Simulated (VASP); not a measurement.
PRu:

```
CELL_PARAMETERS angstrom
5.53339 0.00000 0.00000
0.00000 3.18493 0.00000
0.00000 0.00000 6.13126
ATOMIC_POSITIONS crystal
P 0.68971 0.25000 0.06586
P 0.31029 0.75000 0.93414
P 0.18971 0.25000 0.43414
P 0.81029 0.75000 0.56586
Ru 0.48606 0.25000 0.70712
Ru 0.51394 0.75000 0.29288
Ru 0.98606 0.25000 0.79288
Ru 0.01394 0.75000 0.20712
```

The cell is a database's computed one.

- Program: VASP 6.6.1
- Task: relaxation of cell and atoms
- Functional: PBE
- Potentials or basis: VASP PAW PBE potentials, release 64 (P, Ru)
- Cutoff: 300 eV
- k mesh: 4 × 6 × 3
- Occupations: methfessel-paxton, width 0.1 eV
- Spin: no spin polarisation

At the start: pressure 2.4 GPa; volume 13.51 Å³/atom.

Q: How do energy, volume and symmetry change on relaxing?

A: Over 13 steps the energy falls by 4.4 meV/atom and the volume is 13.55 Å³/atom (+0.3 %); space group Pnma (No. 62, to 0.05 Å).

The path:
```
step  energy change (eV)  largest force (eV/Å)  pressure (GPa)  volume (Å³)
   1              0.0000                0.1566            2.40       108.05
   2              0.0181                0.1035           -5.15       111.25
   3             -0.0138                0.0575           -0.72       109.30
   4             -0.0239                0.0976           -0.47       108.98
   5             -0.0305                0.1447           -0.02       108.45
   6             -0.0331                0.0880            0.20       108.15
   7             -0.0335                0.0480            0.14       108.24
   8             -0.0351                0.0243           -0.16       108.44
   9             -0.0351                0.0225           -0.18       108.46
  10             -0.0349                0.0135            0.41       108.22
  11             -0.0351                0.0087            0.05       108.37
  12             -0.0351                0.0103            0.03       108.37
  13             -0.0351                0.0092            0.04       108.37
```

Final structure:
```yaml
crystal:
  lattice:
    - [5.54732, 0.00000, 0.00000]
    - [0.00000, 3.13057, 0.00000]
    - [0.00000, 0.00000, 6.24040]
  atoms:
    - { symbol: P, position: [0.69131, 0.25000, 0.06332] }
    - { symbol: P, position: [0.30869, 0.75000, 0.93668] }
    - { symbol: P, position: [0.19131, 0.25000, 0.43668] }
    - { symbol: P, position: [0.80869, 0.75000, 0.56332] }
    - { symbol: Ru, position: [0.48789, 0.25000, 0.70580] }
    - { symbol: Ru, position: [0.51211, 0.75000, 0.29420] }
    - { symbol: Ru, position: [0.98789, 0.25000, 0.79420] }
    - { symbol: Ru, position: [0.01211, 0.75000, 0.20580] }
```

Caveat: the cutoff is under 1.25 times the usual one of these potentials, so pressure, stress and relaxed cells hold a basis-set (Pulay) error.

The PBE cell relaxation behind this (8 atoms in its input) needed 87 s of wall time on 4 MPI ranks of AMD EPYC 7R43 (Zen 3). The command was `mpirun -np 4 vasp_std > vasp.out`. The host was shared with other jobs, which can slow a run.
